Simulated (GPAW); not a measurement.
Write an ASE script for GPAW 26.7.0 that does the following.

- Task: single point
- Functional: PBEh(alpha)
- Potentials or basis: GPAW PAW data sets (gpaw-data 1.2.1)
- Cutoff: 450 eV
- Basis: pw
- k mesh: 2 × 2 × 2
- Occupations: fermi-dirac, width 0.05 eV
- Spin: no spin polarisation
- Maxiter: 60
- Ranks: 4
- exact-exchange share: 0.35

The system is SnS.

```
Sn S
1.0
     0.00000    3.26514    3.26514
     3.26514    0.00000    3.26514
     3.26514    3.26514    0.00000
Sn S
1 1
Direct
  0.00000 0.00000 0.00000
  0.25000 0.25000 0.25000
```

Measurements of this composition are mostly on another form, of space group No. 62.

One way to write it, as run:

run.py

```python
from ase import Atoms
from ase.dft.bandgap import bandgap
from ase.io import write
from ase.parallel import parprint
from gpaw import GPAW, PW

atoms = Atoms(['Sn', 'S'],
              cell=[[0.0, 3.265142, 3.265142],
                    [3.265142, 0.0, 3.265142],
                    [3.265142, 3.265142, 0.0]],
              scaled_positions=[[0.0, 0.0, 0.0],
                                [0.25, 0.25, 0.25]],
              pbc=True)

calc = GPAW(mode=PW(450),
            xc={'name': '0.650_GGA_X_PBE+1.0_GGA_C_PBE', 'fraction': 0.35, 'omega': 0.0, 'backend': 'pw'},
            kpts={'size': (2, 2, 2), 'gamma': True},
            occupations={'name': 'fermi-dirac', 'width': 0.05},
            nbands=15,
            convergence={'density': 1e-05, 'energy': 1e-05},
            maxiter=60,
            txt='gpaw.txt')
atoms.calc = calc
energy = atoms.get_potential_energy()
calc.write('gs.gpw')
write('result.traj', atoms)
parprint(f'Energy: {energy:.6f} eV')
parprint('Fermi level:', round(calc.get_fermi_level(), 4), 'eV')
parprint(f'Gap: {bandgap(calc)[0]:.4f} eV, direct: {bandgap(calc, direct=True)[0]:.4f} eV')
```

Potentials or basis: GPAW PAW data sets (gpaw-data 1.2.1), pw.

The run is started by

```sh
$ OMP_NUM_THREADS=1 mpirun -n 4 gpaw python run.py
```

Results of the run:

```yaml
Band_gap_on_the_k_mesh: 2.49 eV, direct
```

Caveat: the k mesh is coarse (spacing up to 0.83 Å⁻¹), so the values aren't converged; exact exchange converges slowly with the k mesh, and this mesh is small; spin-orbit coupling is left out, which moves the levels of the heavy elements.

Run time: 93 s on 4 MPI ranks on Intel(R) Xeon(R) Platinum 8259CL CPU @ 2.50GHz (Skylake/Cascade Lake), with other jobs on the host, peak memory 0.18 GiB a rank.
